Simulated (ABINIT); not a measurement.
# TaSeS (P3m1) in ABINIT: optical spectrum with PBEsol

Aim: the optical spectrum of TaSeS with PBEsol.

Program: ABINIT 10.8.3 (patched build). These are calculated values, not measurements. Logs are shortened: lines on timing, memory, paths and dates and some standing lists are left out, and cuts for length are marked. The log counts tension as positive stress, the text compression.

### Step 1. The crystal as given

Symmetry: P3m1, No. 156, trigonal system. The conventional cell has a = 3.433 Å, b = 3.433 Å, c = 6.400 Å, α = 90.00°, β = 90.00°, γ = 120.00°. Around Ta (site symmetry 3m) lie 3 S at 2.49 Å and 3 Se at 2.62 Å. Se (site symmetry 3m) has 3 Ta at 2.62 Å as nearest neighbours. S (site symmetry 3m) has 3 Ta at 2.49 Å as nearest neighbours.

The cell comes from a database or a generator and needn't be the stable form of this composition.

### Step 2. Optical spectrum, PBEsol

Contents of run.abi:

```
# Datasets
ndtset 3

# Pseudopotentials
pp_dirpath "./"
pseudos "Ta.upf, Se.upf, S.upf"

# Structure
acell 6.4880491782 6.4880491783 12.0941527113
rprim
     1.0000000000     0.0000000000     0.0000000000
    -0.5000000000     0.8660254038     0.0000000000
     0.0000000000     0.0000000000     1.0000000000
ntypat 3
znucl 73 34 16
natom 3
typat 1 2 3
xred
            0.0            0.0   0.0105970000
            2/3            1/3   0.7439080000
            1/3            2/3   0.2454950000

# Plane-wave basis
ecut 39.0

# k points
ngkpt 10 10 4
nshiftk 1
shiftk 0.0 0.0 0.5
istwfk *1

# Exchange and correlation
ixc -116133

# Bands and occupations
occopt 3
tsmear 0.00183747

# SCF cycle
nstep 80

# Output
iomode 3
prteig 0
prtebands 0

# Dataset 1: ground state
nband1 22
tolvrs1 1.0e-12
prtden1 1
prtwf1 0
kptopt1 1

# Dataset 2: empty bands at fixed density
iscf2 -3
getden2 1
nband2 28
nbdbuf2 4
tolwfr2 1.0e-12
nstep2 120
prtden2 0
kptopt2 1

# Dataset 3: wave functions and velocity matrix elements in the full zone
optdriver3 8
wfk_task3 "wfk_optics_fullbz"
getwfk3 2
nband3 24
kptopt3 1
prtevk3 1
inclvkb3 2
```

Contents of optic.abi:

```
&FILES
 ddkfile_1 = 'runo_DS3_1_EVK.nc',
 ddkfile_2 = 'runo_DS3_2_EVK.nc',
 ddkfile_3 = 'runo_DS3_3_EVK.nc',
 wfkfile = 'runo_DS3_WFK.nc'
/
&PARAMETERS
 broadening = 0.001837,
 domega = 0.002,
 maxomega = 0.8,
 scissor = 0.000000,
 tolerance = 0.002
/
&COMPUTATIONS
 num_lin_comp = 2,
 lin_comp = 11,33,
 num_nonlin_comp = 0
/
```

Potentials or basis: PseudoDojo NC SR PBEsol v0.4.1 standard.

Command:

```sh
> abinit run.abi > log 2>&1
> optic optic.abi > optic.log 2>&1
```

run.abo:

```text
.Version 10.8.3 of ABINIT
 DATASET    1 : space group P3 m 1 (#156); Bravais hP (primitive hexag.)
================================================================================
 Values of the parameters that define the memory need for DATASET  1.
     intxc =       0    ionmov =       0      iscf =       7    lmnmax =       8
     lnmax =       8     mgfft =      72  mpssoang =       4    mqgrid =    3400
     natom =       3  nloc_mem =       1    nspden =       1   nspinor =       1
    nsppol =       1      nsym =       6    n1xccc =    2501    ntypat =       3
    occopt =       3   xclevel =       2
       mpw =        5152          nfft =      115200          nkpt =          44
================================================================================
================================================================================
[... 13 lines left out ...]
 DATASET    3 : space group P3 m 1 (#156); Bravais hP (primitive hexag.)
================================================================================
 Values of the parameters that define the memory need for DATASET  3.
     intxc =       0    ionmov =       0      iscf =       7    lmnmax =       8
     lnmax =       8     mgfft =      72  mpssoang =       4    mqgrid =    3400
     natom =       3  nloc_mem =       1    nspden =       1   nspinor =       1
    nsppol =       1      nsym =       6    n1xccc =    2501    ntypat =       3
    occopt =       3   xclevel =       2
       mpw =        5152          nfft =      115200          nkpt =          44
================================================================================
================================================================================

--------------------------------------------------------------------------------
------------- Echo of variables that govern the present computation ------------
--------------------------------------------------------------------------------
 -outvars: echo values of preprocessed input variables --------
            acell      6.4880491782E+00  6.4880491783E+00  1.2094152711E+01 Bohr
              amu      1.80947900E+02  7.89600000E+01  3.20660000E+01
             ecut      3.90000000E+01 Hartree
           getden1          0
           getden2          1
           getden3          0
           getwfk1          0
           getwfk2          0
           getwfk3          2
             iscf1          7
             iscf2         -3
             iscf3          7
              ixc     -116133
           jdtset        1    2    3
         kptrlatt       10    0    0      0   10    0      0    0    4
          kptrlen      4.83766108E+01
            natom           3
            nband1         22
            nband2         28
            nband3         24
           nbdbuf1          0
           nbdbuf2          4
           nbdbuf3          0
           ndtset           3
            ngfft          40      40      72
             nkpt          44
            nstep1         80
            nstep2        120
            nstep3         80
             nsym           6
           ntypat           3
           occopt           3
        optdriver1          0
        optdriver2          0
        optdriver3          8
           prtden1          1
           prtden2          0
           prtden3          1
        prtebands           0
           prteig           0
           prtevk1          0
           prtevk2          0
           prtevk3          1
            prtwf1          0
            prtwf2          1
            prtwf3          1
            rprim      1.0000000000E+00  0.0000000000E+00  0.0000000000E+00
                      -5.0000000000E-01  8.6602540380E-01  0.0000000000E+00
                       0.0000000000E+00  0.0000000000E+00  1.0000000000E+00
           shiftk      0.00000000E+00  0.00000000E+00  5.00000000E-01
          spgroup         156
           tolvrs1     1.00000000E-12
           tolvrs2     0.00000000E+00
           tolvrs3     0.00000000E+00
           tolwfr1     0.00000000E+00
           tolwfr2     1.00000000E-12
           tolwfr3     0.00000000E+00
           tsmear      1.83747000E-03 Hartree
            typat      1  2  3
         wfk_task1          0
[... 235 lines left out ...]
  7.25E-13  3.50E-13  9.84E-13  4.39E-13  8.83E-13  5.33E-13  5.84E-13  4.92E-13
  3.83E-13  4.43E-13  5.23E-13  2.43E-13  8.70E-13  6.41E-13  5.62E-13  4.05E-13
  6.13E-10  7.80E-09  4.05E-07  1.69E-04
 -2.2849E+00 -1.5125E+00 -1.5125E+00 -1.5121E+00 -1.5121E+00 -1.5118E+00
 -1.0503E+00 -1.0500E+00 -1.0500E+00 -2.9335E-01 -2.4041E-01  9.0865E-03
  1.1722E-01  1.1722E-01  1.7731E-01  2.3655E-01  2.3655E-01  2.5204E-01
  2.5204E-01  2.5292E-01  3.8587E-01  3.8587E-01  4.1213E-01  4.4180E-01
  5.8000E-01  5.8000E-01  6.1570E-01  6.7670E-01
 prteigrs : prtvol=0 or 1, do not print more k-points.

--- !ResultsGS
iteration_state: {dtset: 2, }
comment   : Summary of ground state results
lattice_vectors:
- [  6.4880492,   0.0000000,   0.0000000, ]
- [ -3.2440246,   5.6188154,   0.0000000, ]
- [  0.0000000,   0.0000000,  12.0941527, ]
lattice_lengths: [   6.48805,    6.48805,   12.09415, ]
lattice_angles: [ 90.000,  90.000, 120.000, ] # degrees, (23, 13, 12)
lattice_volume:   4.4089416E+02
convergence: {deltae:  0.000E+00, res2:  0.000E+00, residm:  9.999E-13, diffor:  0.000E+00, }
etotal    :  -1.97311154E+02
entropy   :   0.00000000E+00
fermie    :   2.44945711E-01
cartesian_stress_tensor: null
pressure_GPa: null
xred      :
- [  0.0000E+00,   0.0000E+00,   1.0597E-02, Ta]
- [  6.6667E-01,   3.3333E-01,   7.4391E-01, Se]
- [  3.3333E-01,   6.6667E-01,   2.4549E-01,  S]
cartesian_forces: null
force_length_stats: {min: null, max: null, mean: null, }
...

 Integrated electronic density in atomic spheres:
 ------------------------------------------------
 Atom  Sphere_radius  Integrated_density
    1        2.00000          9.16953501
    2        2.00000         13.25555222
    3        2.00000          3.91677688
================================================================================

 ----iterations are completed or convergence reached----

 Mean square residual over all n,k,spin=   55.570E-14; max=  99.991E-14
 reduced coordinates (array xred) for    3 atoms
       0.000000000000      0.000000000000      0.010597000000
       0.666666666667      0.333333333333      0.743908000000
       0.333333333333      0.666666666667      0.245495000000

 cartesian coordinates (angstrom) at end:
    1      0.00000000000000     0.00000000000000     0.06782027010400
    2      1.71666388298726     0.99111635498898     4.76097400137061
    3     -0.00000000001764     1.98223270997796     1.57115572418428
 length scales=  6.488049178200  6.488049178300 12.094152711300 bohr
              =  3.433327765992  3.433327766045  6.399949995659 angstroms
 Eigenvalues (hartree) for nkpt=  44  k points:
 kpt#   1, nband= 28, wtk=  0.00500, kpt=  0.0000  0.0000  0.1250 (reduced coord)
  -2.28490   -1.51253   -1.51253   -1.51208   -1.51208   -1.51181   -1.05026   -1.05003
  -1.05003   -0.29335   -0.24041    0.00909    0.11722    0.11722    0.17731    0.23655
   0.23655    0.25204    0.25204    0.25292    0.38587    0.38587    0.41213    0.44180
   0.58000    0.58000    0.61570    0.67670
      occupation numbers for kpt#   1
   2.00000    2.00000    2.00000    2.00000    2.00000    2.00000    2.00000    2.00000
   2.00000    2.00000    2.00000    2.00000    2.00000    2.00000    2.00000    1.97950
   1.97950    0.04115    0.04115    0.02575    0.00000    0.00000    0.00000    0.00000
   0.00000    0.00000    0.00000    0.00000
 prteigrs : prtvol=0 or 1, do not print more k-points.

--- !EnergyTerms
iteration_state     : {dtset: 2, }
comment             : Components of total free energy in Hartree
kinetic             :  9.92488506406387E+01
hartree             :  6.00662160828173E+01
xc                  : -4.17978363000259E+01
Ewald energy        : -1.04851057456064E+02
psp_core            :  4.73167777238852E+00
local_psp           : -1.68246188537565E+02
non_local_psp       : -4.64624081386441E+01
internal            : -1.97310745936455E+02
'-kT*entropy'       : -4.07955065970812E-04
total_energy        : -1.97311153891520E+02
...

--- !EnergyTermsDC
iteration_state     : {dtset: 2, }
comment             : '"Double-counting" decomposition of free energy'
band_energy         : -2.54441020516936E+01
Ewald energy        : -1.04851057456064E+02
psp_core            :  4.73167777238852E+00
xc_dc               : -7.17472643135307E+01
internal            : -1.97310746048900E+02
'-kT*entropy'       : -4.07955065970812E-04
total_energy_dc     : -1.97311154003966E+02
...

================================================================================
== DATASET  3 ==================================================================

--- !DatasetInfo
iteration_state: {dtset: 3, }
dimensions: {natom: 3, nkpt: 44, mband: 24, nsppol: 1, nspinor: 1, nspden: 1, mpw: 5152, }
cutoff_energies: {ecut:  39.0, pawecutdg:  -1.0, }
electrons: {nelect:   3.50000000E+01, charge:   0.00000000E+00, occopt:   3.00000000E+00, tsmear:   1.83747000E-03, }
meta: {optdriver: 8, wfk_task: 7, }
...

 mkfilename : getwfk/=0, take file _WFK from output of DATASET   2.

--------------------------------------------------------------------------------

 Computation of velocity matrix elements (DDK)

 Parameters extracted from the Abinit header:
    ecut:     39.0
    nkpt:    400
    mband:   28
    nsppol:  1
    nspinor: 1
    useylm:  0
    inclvkb: 2
    bmin: 1, bmax: 28
    Computing diagonal and off-diagonal matrix elements
    Between band index bmin: 1, bmax: 28

== END DATASET(S) ==============================================================
================================================================================

 -outvars: echo values of variables after computation  --------
            acell      6.4880491782E+00  6.4880491783E+00  1.2094152711E+01 Bohr
           etotal1    -1.9731115400E+02
           etotal2    -1.9731115400E+02
           etotal3     0.0000000000E+00
            fcart1     4.2885002680E-28  2.7954463691E-28 -1.6613393335E-05
                      -8.7845086134E-28 -5.2314782051E-28  8.6913407507E-03
                       4.4960083454E-28  2.4360318360E-28 -8.6747273574E-03
            fcart3     0.0000000000E+00  0.0000000000E+00  0.0000000000E+00
                       0.0000000000E+00  0.0000000000E+00  0.0000000000E+00
                       0.0000000000E+00  0.0000000000E+00  0.0000000000E+00
            rprim      1.0000000000E+00  0.0000000000E+00  0.0000000000E+00
                      -5.0000000000E-01  8.6602540380E-01  0.0000000000E+00
                       0.0000000000E+00  0.0000000000E+00  1.0000000000E+00
           strten1     1.5549646456E-04  1.5549646384E-04  1.5257254375E-04
                       0.0000000000E+00  0.0000000000E+00  9.6884418887E-14
           strten3     0.0000000000E+00  0.0000000000E+00  0.0000000000E+00
                       0.0000000000E+00  0.0000000000E+00  0.0000000000E+00
           xangst      0.0000000000E+00  0.0000000000E+00  6.7820270104E-02
                       1.7166638830E+00  9.9111635499E-01  4.7609740014E+00
                      -1.7639260926E-11  1.9822327100E+00  1.5711557242E+00
             xred      0.0000000000E+00  0.0000000000E+00  1.0597000000E-02
                       6.6666666667E-01  3.3333333333E-01  7.4390800000E-01
                       3.3333333333E-01  6.6666666667E-01  2.4549500000E-01
 Calculation completed.
```

Run time: 25 min. Hardware: 1 thread of Intel Xeon at 2.50GHz (Skylake/Cascade Lake), shared host; peak memory 0.98 GiB.

Results:

```yaml
Free_energy: -5369.1100 eV
Pressure: -4.5 GPa
Largest_force: 0.447 eV/Å
```

Forces in eV/Å, atoms in the order of the input:
```
Ta   0.000  0.000 -0.001
Se   0.000  0.000  0.447
S    0.000  0.000 -0.446
```

Stress tensor (GPa, compression positive):
```
-4.57  0.00  0.00
 0.00 -4.57  0.00
 0.00  0.00 -4.49
```

Dielectric function (mean over the directions given):
```
energy (eV)  real part  imaginary part
       0.33      67.57           19.16
       1.31       0.63            5.50
       2.29       6.62            3.11
       3.37       7.81            5.34
       4.35       6.47            6.88
       5.44       6.36            9.38
       6.42      -1.61           11.70
       7.51      -0.25            5.73
       8.49      -0.26            5.53
       9.58      -1.80            3.61
      10.56      -2.20            2.59
      11.65      -1.82            1.97
      12.63      -1.18            1.99
      13.71      -1.43            1.31
      14.69      -1.34            0.61
      15.78      -1.07            0.32
      16.76      -0.56            0.07
      17.85      -0.23            0.02
      18.83      -0.03            0.01
      19.92       0.13            0.02
```

Caveat: the intraband (Drude) term is left out; spectra need much finer meshes, so this one isn't converged; independent-particle spectra lack excitons; this functional lacks dispersion, which binds the layers, so the pressure and a relaxed spacing across them are unreliable.
